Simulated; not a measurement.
# HfRu: frozen-core PAW against all-electron methods

```
Hf Ru
1.0
     3.22500    0.00000    0.00000
     0.00000    3.22500    0.00000
     0.00000    0.00000    3.22500
Hf Ru
1 1
Direct
  0.00000 0.00000 0.00000
  0.50000 0.50000 0.50000
```

Atoms are numbered in the order listed.

The cell is COD entry 1523508, as deposited and not checked against the literature; nothing was relaxed.

Spin–orbit coupling is left out, though it moves levels of the heavy atoms by tenths of an eV or more.

Methods: DFT, PBEsol, PAW with the program's default frozen-core files, scalar-relativistic; DFT, PBEsol, all-electron LAPW, scalar-relativistic.

For PAW: a Γ-centred 11×11×11 k mesh, Fermi–Dirac smearing of 0.08 eV, cutoff 420 eV, no spin polarisation; the PAW files were made with PBE, and the program remakes their frozen cores for this functional. LAPW targets a basis error of 0.5 meV/atom. The runs share mesh, smearing and spin set-up. Plane-wave (PAW) pressures include the program's estimate of the Pulay term.

Stress and pressure are positive in compression.

Levels count from the Fermi level.

```tsv
quantity	PAW	LAPW
pressure (GPa)	-3.04	-3.03
highest filled level at Γ (eV)	-1.578	-1.579
lowest empty level at Γ (eV)	2.161	2.163
highest filled level at R (eV)	-1.784	-1.785
lowest empty level at R (eV)	0.155	0.157
highest filled level at X (eV)	-0.822	-0.821
lowest empty level at X (eV)	1.236	1.238
```

Cost: of two timed runs behind this (inputs of 2 atoms), the shorter took 2.7 s of wall time and the longer 13 s, on one thread of AMD EPYC 9R45 (Zen 5). Launch command: `dft run input.yaml --threads 1 --pin off --max-ram 2048MiB --backend cpu --events-out ev --progress --plain --runs-dir out`. The hosts were shared, so the times are rough. The program was a development build.
